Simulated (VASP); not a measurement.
# Fe3N (P6_322) in VASP: a series of runs, part 2 of 2

VASP 6.6.1. The steps go on from the part before.

## Step 4: Single point, optB88-vdW, collinear spin, ferromagnetic start (atoms moved at random, drawn with an rms of 0.15 Å)

run.py reads:

```python
from ase.calculators.vasp import Vasp
from ase.dft.bandgap import bandgap
from ase.io import read

atoms = read('Fe3N.cif')
atoms.set_initial_magnetic_moments([3.0, 3.0, 3.0, 3.0, 3.0, 3.0, 0.0, 0.0])
calc = Vasp(
    directory='calc',
    xc='optb88-vdw',
    pp='PBE',
    setups='recommended',
    prec='Accurate',
    encut=520,
    ediff=1e-07,
    ismear=0,
    sigma=0.05,
    lreal=False,
    lasph=True,
    nelm=150,
    algo='Normal',
    isif=2,
    lwave=False,
    lcharg=False,
    ispin=2,
    lorbit=11,
    lmaxmix=4,
    kpts=[5, 5, 4],
    gamma=True,
    nelect=59.0,
)
atoms.calc = calc

print('energy (eV):', atoms.get_potential_energy())
print('free energy (eV):', atoms.get_potential_energy(force_consistent=True))
print('forces (eV/A):')
print(atoms.get_forces())
print('stress (eV/A^3, Voigt):', atoms.get_stress())
print('Fermi level (eV):', calc.get_fermi_level())
print('moment (muB):', atoms.get_magnetic_moment())
print('site moments (muB):', atoms.get_magnetic_moments())
gap, top, bottom = bandgap(calc)
print('band gap (eV):', gap, 'from (spin, k, band)', top, 'to', bottom)
```

Fe3N.cif reads:

```cif
data_Fe3N
_cell_length_a 4.71600000
_cell_length_b 4.71600000
_cell_length_c 4.39400000
_cell_angle_alpha 90.00000000
_cell_angle_beta 90.00000000
_cell_angle_gamma 120.00000000
_space_group_name_H-M_alt 'P1'
_space_group_name_Hall 'P 1'
_space_group_IT_number 1
loop_
_space_group_symop_operation_xyz
'x,y,z'
loop_
_atom_site_label
_atom_site_type_symbol
_atom_site_symmetry_multiplicity
_atom_site_Wyckoff_symbol
_atom_site_fract_x
_atom_site_fract_y
_atom_site_fract_z
_atom_site_occupancy
Fe1 Fe 1 a 0.0097570000 0.3216760000 0.5241950000 1
Fe2 Fe 1 a 0.6752000000 0.6732840000 0.5081650000 1
Fe3 Fe 1 a 0.3440690000 0.0062250000 0.4872190000 1
Fe4 Fe 1 a 0.6542950000 -0.0141400000 0.0118200000 1
Fe5 Fe 1 a 0.3114520000 0.3835540000 -0.0382270000 1
Fe6 Fe 1 a 0.0234550000 0.6926980000 0.0162220000 1
N1 N 1 a 0.6515720000 0.3260570000 0.7435930000 1
N2 N 1 a 0.3199370000 0.6644100000 0.2887800000 1
```

Potentials or basis: VASP PAW PBE potentials, release 64 (Fe, N).

Started as:

```sh
> python run.py
```

Output:

```text
<dir> UserWarning: vdW has been enabled, however no location for the vdw_kernel.bindat file has been specified. Set ASE_VASP_VDW environment variable to copy the vdW kernel.
  warnings.warn(
energy (eV): -41.55766863
free energy (eV): -41.563183
forces (eV/A):
[[-1.03874897 -0.17819904 -0.31448677]
 [ 0.09230364  0.01309072 -0.1584651 ]
 [-0.70812985  0.90122513  1.08900602]
 [ 0.18189948  1.09771114 -0.48286597]
 [ 1.5542272  -1.38027031  0.93558023]
 [-1.51678825 -0.53300377 -0.70324361]
 [ 0.51608136  0.46781621  0.74934007]
 [ 0.91915539 -0.38837008 -1.11486487]]
stress (eV/A^3, Voigt): [-0.07807565 -0.08805918 -0.08553757 -0.00924593 -0.00530067  0.00205668]
Fermi level (eV): 6.28259531
moment (muB): 11.2266425
site moments (muB): [ 1.785  1.82   1.521  2.088  2.077  2.087 -0.043 -0.072]
band gap (eV): 0.0 from (spin, k, band) (None, None, None) to (None, None, None)
```

OUTCAR:

```text
ENCUT = 520.000000
   NELECT = 59.000000
   EDIFF = 1.00e-07
   GGA = BO
   PREC = Accurate
   ISIF = 2
   ISMEAR = 0
   ISPIN = 2
   LORBIT = 11
   NELM = 150
   LASPH = .TRUE.
   LREAL = .FALSE.

 ion  position               nearest neighbor table
   1  0.010  0.322  0.524-   8 1.86   7 1.95   5 2.32   2 2.65   3 2.66   4 2.69   2 2.72   3 2.72
                             6 2.76   4 2.78   5 2.79   3 2.80   2 2.80   6 2.82
   2  0.675  0.673  0.508-   7 1.89   8 1.92   5 2.54   1 2.65   4 2.66   4 2.69   6 2.69   3 2.71
                             1 2.72   3 2.73   3 2.73   6 2.75   1 2.80   5 2.87
   3  0.344  0.006  0.487-   8 1.79   7 1.86   6 2.55   4 2.58   1 2.66   2 2.71   1 2.72   2 2.73
                             2 2.73   4 2.76   6 2.76   5 2.79   1 2.80   5 2.97
   4  0.654  0.986  0.012-   8 1.97   7 2.00   5 2.48   6 2.58   3 2.58   2 2.66   2 2.69   1 2.69
                             6 2.71   5 2.71   3 2.76   1 2.78   6 2.89   5 3.04
   5  0.311  0.384  0.962-   8 1.94   7 2.00   1 2.32   6 2.45   4 2.48   2 2.54   4 2.71   1 2.79
                             3 2.79   6 2.84   2 2.87   6 2.93   3 2.97   4 3.04
   6  0.023  0.693  0.016-   8 1.90   7 2.11   5 2.45   3 2.55   4 2.58   2 2.69   4 2.71   2 2.75
                             1 2.76   3 2.76   1 2.82   5 2.84   4 2.89   5 2.93
   7  0.652  0.326  0.744-   3 1.86   2 1.89   1 1.95   4 2.00   5 2.00   6 2.11
   8  0.320  0.664  0.289-   3 1.79   1 1.86   6 1.90   2 1.92   5 1.94   4 1.97

  LATTYP: Found a hexagonal cell.
 ALAT       =     4.7160000000
 C/A-ratio  =     0.9317217981

[... 2357 lines left out ...]
     0.000000000  0.000000000  4.394000000     0.000000000  0.000000000  0.227583068

 POSITION                                       TOTAL-FORCE (eV/Angst)
 -----------------------------------------------------------------------------------
     -0.71250      1.31378      2.30331        -1.038749     -0.178199     -0.314487
      1.59664      2.74981      2.23288         0.092304      0.013091     -0.158465
      1.60795      0.02542      2.14084        -0.708130      0.901225      1.089006
      0.76100      4.02643      0.05194         0.181899      1.097711     -0.482866
      0.56439      1.56650      4.22603         1.554227     -1.380270      0.935580
     -1.52277      2.82910      0.07128        -1.516788     -0.533004     -0.703244
      2.30397      1.33167      3.26735         0.516081      0.467816      0.749340
     -0.05786      2.71357      1.26890         0.919155     -0.388370     -1.114865
 -----------------------------------------------------------------------------------
    total drift:                               -0.000259     -0.000142      0.000017

  FREE ENERGIE OF THE ION-ELECTRON SYSTEM (eV)
  ---------------------------------------------------
  free  energy   TOTEN  =       -41.5631829974 eV

  energy  without entropy=      -41.5521542559  energy(sigma->0) =      -41.55766863

Total vdW correction in eV:      9.8303415

 total charge

# of ion       s       p       d       tot
------------------------------------------
    1        0.437   0.572   6.472   7.481
    2        0.423   0.566   6.455   7.443
    3        0.447   0.620   6.529   7.596
    4        0.410   0.526   6.416   7.352
    5        0.432   0.545   6.445   7.422
    6        0.403   0.511   6.420   7.334
    7        1.251   2.492   0.000   3.743
    8        1.257   2.559   0.000   3.816
--------------------------------------------------
tot          5.060   8.390  38.737  52.186

 magnetization (x)

# of ion       s       p       d       tot
------------------------------------------
    1       -0.005  -0.016   1.806   1.785
    2       -0.004  -0.014   1.838   1.820
    3       -0.003  -0.014   1.538   1.521
    4       -0.005  -0.010   2.102   2.088
    5       -0.007  -0.012   2.096   2.077
    6       -0.003  -0.010   2.100   2.087
    7        0.000  -0.043   0.000  -0.043
    8       -0.003  -0.069   0.000  -0.072
--------------------------------------------------
tot         -0.029  -0.188  11.481  11.264
```

INCAR:

```text
AGGAC = 0.000000
ENCUT = 520.000000
NELECT = 59.000000
PARAM1 = 0.183333
PARAM2 = 0.220000
SIGMA = 0.050000
EDIFF = 1.00e-07
ALGO = Normal
GGA = BO
PREC = Accurate
ISIF = 2
ISMEAR = 0
ISPIN = 2
LMAXMIX = 4
LORBIT = 11
NELM = 150
LASPH = .TRUE.
LCHARG = .FALSE.
LUSE_VDW = .TRUE.
LWAVE = .FALSE.
LREAL = .FALSE.
MAGMOM = 6*3.0000 2*0.0000
```

It took 8.2 min on 1 thread of Intel Xeon 6975P-C (Granite Rapids), shared host; peak memory 0.68 GiB.

The run converged, but some of its settings lie outside the range that counts as converged (typed here: k = 5 × 5 × 4; NELECT = 59.000000), so its numbers aren't taken as properties of the crystal.

What came out:

```
Free energy                                           : -41.5632 eV
Largest force                                         : 2.279 eV/Å
Band gap on the k mesh                                : none (metal or under the smearing width)
Net moment                                            : 11.23 μB per cell
Site moments                                          : Fe +1.78, +1.82, +1.52, +2.09, +2.08; N -0.04, -0.07 μB
Valence electrons inside the program's atomic spheres : Fe 7.48, 7.44, 7.60, 7.35, 7.42, 7.33; N 3.74, 3.82
```

Caveat: the cell is charged against a uniform background, so pressure and absolute levels hang on convention; the PAW data sets were made with another functional, which shifts forces and pressure a little; only a ferromagnetic start was run, and an antiferromagnetic order may lie lower in energy.
